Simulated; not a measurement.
## Ba2HN: frozen-core PAW against all-electron methods

```
CELL_PARAMETERS angstrom
2.01300 1.16221 6.83100
-2.01300 1.16221 6.83100
0.00000 -2.32441 6.83100
ATOMIC_POSITIONS crystal
Ba 0.24004 0.24004 0.24004
Ba 0.75996 0.75996 0.75996
H 0.00000 0.00000 0.00000
N 0.50000 0.50000 0.50000
```

Atoms are numbered in the order listed.

The conventional cell has a = 4.026 Å, b = 4.026 Å, c = 20.493 Å, α = 90.00°, β = 90.00°, γ = 120.00°. Around Ba (atom 1) lie 3 N at 2.77 Å and 3 H at 3.01 Å. H (atom 3) has 6 Ba at 3.01 Å as nearest neighbours. Around N (atom 4) lie 6 Ba at 2.77 Å.

The structure is an experimental refinement, used without relaxation.

No spin–orbit coupling, which matters for the heavy atoms here.

Methods: DFT, PBE, PAW with the program's default frozen-core files, scalar-relativistic; DFT, PBE, all-electron PAW with datasets made for the crystal, scalar-relativistic; DFT, PBE, all-electron LAPW, scalar-relativistic.

For PAW: a Γ-centred 9×9×9 k mesh, Fermi–Dirac smearing of 0.01 eV, cutoff 420 eV, no spin polarisation. The crystal-made all-electron datasets (AE datasets) take a cutoff of 280 eV at this cell. LAPW targets a basis error of 1 meV/atom. The runs share mesh, smearing and spin set-up. Plane-wave (PAW) pressures include the program's estimate of the Pulay term.

Stress and pressure are positive in compression.

Spin–orbit coupling is left out, which moves gradients at and beside heavy atoms by some per cent and at worst by a factor of two.

Levels count from the top of the valence band.

```
                             quantity     PAW  AE datasets    LAPW
                       pressure (GPa)    0.19         0.19    0.19
                      stress xx (GPa)    0.08         0.08    0.08
                      stress zz (GPa)    0.41         0.41    0.41
               force on Ba1, z (eV/Å)  -0.069       -0.067  -0.067
                        band gap (eV)   1.086        1.087   1.087
       highest filled level at L (eV)  -0.005       -0.006  -0.006
         lowest empty level at L (eV)   1.390        1.391   1.391
      highest filled level at S0 (eV)  -0.213       -0.213  -0.213
        lowest empty level at S0 (eV)   1.905        1.906   1.905
       highest filled level at Γ (eV)  -0.670       -0.670  -0.670
         lowest empty level at Γ (eV)   3.136        3.137   3.137
field gradient Vzz at Ba1 (10²¹ V/m²)    3.24         3.23       –
 field gradient Vzz at N4 (10²¹ V/m²)    0.32         0.32       –
```

PAW's pressure differs from the LAPW value by about 0.01 GPa or less.

Time and hardware: 3 timed runs behind this (inputs of 4 atoms) needed 15 to 22 s of wall time each, on one thread (processor not recorded). The program was a development build.
